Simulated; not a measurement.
Input and command of a calculation (plane waves; scalar-relativistic PAW potentials unless the input names others):

```yaml
crystal:
  lattice:
    - [3.4998763917, 0.0, 0.0]
    - [-1.7499381959, 3.0309818653, 0.0]
    - [0.0, 0.0, 13.7432105579]
  atoms:
    - { symbol: Te, position: [0.3333333333, 0.6666666667, 0.8828349754] }
    - { symbol: Te, position: [0.6666666667, 0.3333333333, 0.1171650246] }
    - { symbol: Te, position: [0.6666666667, 0.3333333333, 0.3828349754] }
    - { symbol: Te, position: [0.3333333333, 0.6666666667, 0.6171650246] }
    - { symbol: W, position: [0.3333333333, 0.6666666667, 0.25] }
    - { symbol: W, position: [0.6666666667, 0.3333333333, 0.75] }
basis:
  ecutwfc: 420
kpoints:
  mp_grid: { grid: [9, 9, 2] }
hamiltonian:
  xc: pbe
  dispersion: d3bj
scf:
  occupations: { method: gaussian, width: 0.02 }
  convergence: { dr2_threshold: 0.0 }
  max_iter: 75
output:
  forces: true
  eigenvalues: true
  stress: true
```

```bash
dft run input.yaml --threads 1 --pin off --max-ram 2560MiB --backend cpu --events-out ev --progress --plain --runs-dir out
```

Problem. Will this input run?

Solution. The program refuses it, because of an SCF threshold below what rounding errors let most runs reach (scf.convergence.dr2_threshold: not typed → 0.0). Without that key it is accepted.

Abridged log:
```
Error: invalid value for `scf.convergence.dr2_threshold`: must be finite and > 0; got 0 eV
```